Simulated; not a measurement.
This script for the program through its Python package starts 3 runs on SnTePbSe, space group P4/mmm. What input does the engine get in each?

`edit_sntepbse.py`:
```python
# -*- coding: utf-8 -*-
'''Editing single keys of the input for SnTePbSe.'''

import logging
import sys
import warnings

import dft
import numpy as np
from tabulate import tabulate

logging.basicConfig(stream=sys.stdout, format='%(name)s: %(message)s')
logger = logging.getLogger('run')
logger.setLevel(logging.INFO)

FUNCTIONAL = 'pbesol'
KSPACING = 0.44

warnings.simplefilter('ignore', dft.DeckWarning)

vectors = np.array([
    [4.48966, 0.0, 0.0],
    [0.0, 4.48966, 0.0],
    [0.0, 0.0, 6.33467],
])
cell = (
    dft.Lattice.of(vectors)
    .atom('Sn', (0.5, 0.5, 0.5))
    .atom('Te', (0.5, 0.5, 0.0))
    .atom('Pb', (0.0, 0.0, 0.0))
    .atom('Se', (0.0, 0.0, 0.5))
)

calculation = (
    cell.calculation()
    .functional(FUNCTIONAL)
    .occupations(dft.OccupationsMethod.FIXED)  # whole-number filling, right only where there is a gap
    .pseudopotentials('paw')
    .kpoints(spacing=KSPACING)
    .band_table()
)
typed = calculation.input()
rows = []
for value in [1, 2, 3]:
    edited = typed.set(dft.key.basis.xc_grid, value)
    report = dft.Session.from_dict(edited).plan().execute().report
    rows.append((value, report['free_energy_ev'], report['n_iterations'], len(report['eigenvalues_ev'][0]) if 'eigenvalues_ev' in report else 0))
print(tabulate(rows, headers=['xc grid', 'F eV', 'iterations', 'bands listed'], floatfmt='.4f', tablefmt='pipe'))
```

Run 1:
```yaml
crystal:
  lattice:
    - [4.48966, 0.0, 0.0]
    - [0.0, 4.48966, 0.0]
    - [0.0, 0.0, 6.33467]
  atoms:
    - { symbol: Sn, position: [0.5, 0.5, 0.5] }
    - { symbol: Te, position: [0.5, 0.5, 0.0] }
    - { symbol: Pb, position: [0.0, 0.0, 0.0] }
    - { symbol: Se, position: [0.0, 0.0, 0.5] }
kpoints:
  mp_grid:
    kspacing: 0.44
hamiltonian:
  xc: pbesol
  pseudopotentials:
    kind: paw
scf:
  occupations:
    method: fixed
output:
  eigenvalues: true
basis:
  xc_grid: 1
```

Run 2, against run 1:
```diff
-  xc_grid: 1
+  xc_grid: 2
```

Run 3, against run 1:
```diff
-  xc_grid: 1
+  xc_grid: 3
```

```console
$ python edit_sntepbse.py
|   xc grid |        F eV |   iterations |   bands listed |
|----------:|------------:|-------------:|---------------:|
|         1 | -30031.8487 |            7 |             35 |
|         2 | -30031.8487 |            7 |             35 |
|         3 | -30031.8487 |            7 |             35 |
```

Notes:
- Absolute energies stand on the zero of these potentials, so only differences at equal settings mean something. A total without «per atom» is that of the cell as typed.
- Spin-orbit coupling, which matters for elements this heavy, is left out.
- The structure comes from a database of computed cells and needn't be a stable or known phase.
- Run time: 9.2 s on 1 thread of Arm Neoverse V2, with other jobs on the host, peak memory 0.54 GiB.

(A comment or docstring line of the script was reworded after the run, the code is as it ran; lines on the test bed's own set-up are left out of the output.)
